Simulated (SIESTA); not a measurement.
## MoSe2 under changes of volume

One of the cells (36.446 Å³/atom); the others are scaled copies at fixed shape and fractional positions:

```xyz
6
Lattice="3.3211 0.0000 0.0000 -1.6605 2.8761 0.0000 0.0000 0.0000 22.8938" Properties=species:S:1:pos:R:3 pbc="T T T"
Mo    0.0000    1.9174   19.5047
Mo    1.6605    0.9587    3.3891
Se    1.6605    0.9587   17.8517
Se    0.0000    1.9174    1.7345
Se    1.6605    0.9587   21.1594
Se    0.0000    1.9174    5.0421
```

```yaml
Program: SIESTA 5.4.2
Functional: PBEsol
Potentials_or_basis: PseudoDojo 0.4 standard (PBEsol files)
Basis: DZP (energy shift 0.003 Ry; two zetas on semicore shells)
Grid_cutoff: 800 Ry
Energy_shift: 0.003 Ry
k_mesh: 7 × 7 × 2
Occupations: fermi-dirac, width 0.05 eV
Spin: no spin polarisation
```

| volume (Å³/atom) | energy over the lowest point (meV/atom) | gap on the mesh (eV) | largest force (eV/Å) |
| --- | --- | --- | --- |
| 34.259 | 48.25 | 1.49 | 1.765 |
| 34.988 | 24.52 | 1.46 | 1.349 |
| 35.717 | ? | ? | ? |
| 36.446 | 1.14 | 1.40 | 0.635 |
| 37.175 | 0.00 | 1.38 | 0.318 |
| 37.904 | 5.03 | 1.35 | 0.045 |
| 38.633 | 15.48 | 1.32 | 0.296 |

**Question.** What does the run at 35.717 Å³/atom give?

**Answer.** Energy over the lowest point 9.07 meV/atom; gap on the mesh 1.43 eV; largest force 0.976 eV/Å.

Worked out: A Birch-Murnaghan fit of order 3 (a polynomial in V^(-2/3)) to the other rows has its minimum at 36.94 Å³/atom with B0 = V·E''(V) = 70 GPa and B' = 4.2 at fixed shape and positions, which overstates the stiffness. It gives 9.07 meV/atom at 35.717 Å³/atom, against the run's 9.07. A straight line through the other rows of the gap, of slope -1.39 eV per unit of ln V, gives 1.43 eV, against the run's 1.43.

Energies are extrapolated to zero smearing.

Caveats: the basis of atomic orbitals isn't converged, which shifts pressures, moduli and gaps.

A mesh can miss the band edges. Spin-orbit coupling on Mo, Se is left out.

Run times: 7 timed runs behind this (PBEsol single point; inputs of 6 atoms) took 1.7 to 1.9 min of wall time each (median 1.8 min), on one thread of Arm Neoverse V2. Launch command of the longest: `siesta < MoSe2.fdf > MoSe2.out 2>&1`. The hosts were shared with other jobs.
